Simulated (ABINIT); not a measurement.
Runs of ABINIT 10.8.3 (patched build) on GaP. It takes space group P6_3mc (No. 186, hexagonal). Conventional cell: a = 3.842 Å, b = 3.842 Å, c = 6.333 Å, α = 90.00°, β = 90.00°, γ = 120.00°. Ga (site symmetry 3m) has 4 P at 2.36 to 2.37 Å as nearest neighbours. P (site symmetry 3m) has 4 Ga at 2.36 to 2.37 Å as nearest neighbours. Measurements of this composition are mostly on another form, of space group No. 216.

| potentials or basis | cutoff (eV) | fine-grid cutoff | gap on the mesh (eV) | pressure (GPa) |
| --- | --- | --- | --- | --- |
| SG15 NC PBE v1.2 | 2014 | - | 1.55 | -1.2 |
| unnamed-code NC r2SCAN | 1469 | - | (a) | 0.0 |
| PseudoDojo NC SR PBE v0.4.1 standard | 1306 | - | 1.56 | -0.5 |
| JTH PAW PBE v2.0 | 653 | 1251.72 eV | 1.75 | (b) |
| unnamed-code PAW PBE default generated set, frozen core | 490 | 979.61 eV | 1.73 | 0.0 |

Alike in all rows: task single point; level r2SCAN; no spin polarisation; cell as given; k mesh 6 × 6 × 3; smearing fermi-dirac 0.05 eV.

Fill in the values left out.

(a) 1.74; (b) -0.2.

Caveats: an odd mesh through Γ misses points on the zone boundary, where band edges often lie; the potentials were made for another functional, which shifts forces and pressure (some runs); the PAW data sets were made with another functional, which shifts forces and pressure a little (some runs); a meta-GGA on potentials with a model core is unreliable (some runs); the atomic spheres overlap (some runs).

A k mesh can miss the band edges, and the runs leave out spin-orbit coupling on Ga.

Time and hardware: 5 timed runs behind this (r2SCAN single point; inputs of 4 atoms) took 35 s to 12 min of wall time each (median 3.6 min), on 4 MPI ranks of Arm Neoverse V1. Launch command: `mpirun --bind-to none -np 4 abinit run.abi > log 2>&1`. The hosts were shared with other jobs, which can slow a run.
